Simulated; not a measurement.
# SnS2 (Berndtite-2T) under changes of volume

One of the cells (22.432 Å³/atom); the others are scaled copies at fixed shape and fractional positions:

```xyz
3
Lattice="3.6390 0.0000 0.0000 -1.8195 3.1515 0.0000 0.0000 0.0000 5.8680" Properties=species:S:1:pos:R:3 pbc="T T T"
Sn    0.0000    0.0000    0.0000
S     1.8195    1.0505    4.4010
S     0.0000    2.1010    1.4670
```

| Quantity | Value |
| --- | --- |
| Program | unnamed code |
| Functional | PBE |
| Potentials or basis | built-in PAW earlier set |
| Cutoff | 770 eV |
| Density cutoff | 3080 eV |
| k mesh | 8 × 8 × 5 |
| Occupations | fermi-dirac, width 0.05 eV |
| Spin | no spin polarisation |

```tsv
volume (Å³/atom)	energy over the lowest point (meV/atom)	pressure (GPa)	gap on the mesh (eV)	largest force (eV/Å)
21.086	77.15	10.8	1.60	0.929
21.535	?	?	?	?
21.983	29.99	6.2	1.51	0.456
22.432	15.32	4.3	1.47	0.247
22.880	5.78	2.6	1.42	0.056
23.329	0.83	1.0	1.38	0.120
23.778	0.00	-0.4	1.34	0.283
```

Task: What does the run at 21.535 Å³/atom give?

Result: Energy over the lowest point 50.38 meV/atom; pressure 8.4 GPa; gap on the mesh 1.56 eV; largest force 0.682 eV/Å.

Worked out: A Birch-Murnaghan fit of order 3 (a polynomial in V^(-2/3)) to the other rows has its minimum at 23.65 Å³/atom with B0 = V·E''(V) = 72 GPa and B' = 4.7 at fixed shape and positions, which overstates the stiffness. It gives 50.35 meV/atom at 21.535 Å³/atom, against the run's 50.38, and -dE/dV = 8.4 GPa, against 8.4. A straight line through the other rows of the gap, of slope -2.18 eV per unit of ln V, gives 1.55 eV, against the run's 1.56.

Energies are extrapolated to zero smearing.

Caveats: odd divisions of the mesh miss points on the zone boundary, where band edges often lie, so the gap on the mesh can be too wide; spin-orbit coupling is left out, which moves the levels of the heavy elements; this functional lacks dispersion, which binds the layers, so the pressure and a relaxed spacing across them are unreliable.

A mesh can miss the band edges.

Time and hardware: 7 timed runs behind this (PBE single point; inputs of 3 atoms) needed 2.5 to 4.4 s of wall time each (median 3.2 s), on 2 threads of Intel Xeon 6975P-C (Granite Rapids). Launch command: `dft run input.yaml --threads 2 --pin off --max-ram 5120MiB --backend cpu --events-out ev --progress --plain --runs-dir out`. The hosts were shared, and the program was a development build.
